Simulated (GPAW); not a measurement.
A run of GPAW 26.7.0 is set up as follows.

run.py

```python
from ase.dft.bandgap import bandgap
from ase.io import read, write
from ase.units import GPa
from gpaw import GPAW, PW

atoms = read('InAs.xyz')

calc = GPAW(mode=PW(600),
            xc='PBE',
            kpts={'size': (7, 7, 4), 'gamma': True},
            occupations={'name': 'methfessel-paxton', 'order': 0, 'width': 0.024},
            nbands=31,
            convergence={'density': 1e-05, 'energy': 1e-05},
            maxiter=150,
            txt='gpaw.txt')
atoms.calc = calc
energy = atoms.get_potential_energy()
forces = atoms.get_forces()
stress = atoms.get_stress()
calc.write('gs.gpw')
write('result.traj', atoms)
print(f'Energy: {energy:.6f} eV')
print('Forces (eV/A):')
print(forces.round(4))
print('Stress (GPa):', (stress / GPa).round(3))
print('Fermi level:', round(calc.get_fermi_level(), 4), 'eV')
print(f'Gap: {bandgap(calc)[0]:.4f} eV, direct: {bandgap(calc, direct=True)[0]:.4f} eV')
```

InAs.xyz

```xyz
4
Lattice="4.3113997005 0.0000000000 0.0000000000 -2.1556998503 3.7337816665 0.0000000000 0.0000000000 0.0000000000 7.0887855800" Properties=species:S:1:pos:R:3 pbc="T T T"
In    -0.0000000002      2.4891877778      0.0041691984
In     2.1556998504      1.2445938887      3.5485619884
As    -0.0000000002      2.4891877778      2.6576697869
As     2.1556998504      1.2445938887      6.2020625769
```

Potentials or basis: GPAW PAW data sets (gpaw-data 1.2.1), pw.

Run with:

```console
$ OMP_NUM_THREADS=1 python run.py
```

Q: Predict the pressure.

A: 1.7 GPa.

Q: Estimate the largest force.

A: 0.010 eV/Å.

Q: What does it give for the band gap on the k mesh?

A: None (metal or under the smearing width).

Forces on the atoms (eV/Å):
```
In   0.000  0.000  0.010
In   0.000  0.000  0.010
As   0.000  0.000 -0.010
As   0.000  0.000 -0.010
```

Caveat: this crystal is a semiconductor, whose small gap the functional closes, so the metal is an error of the method.

The PBE single point behind this (4 atoms in its input) took 54 s of wall time on one thread of Arm Neoverse V1. The host was shared with other jobs.
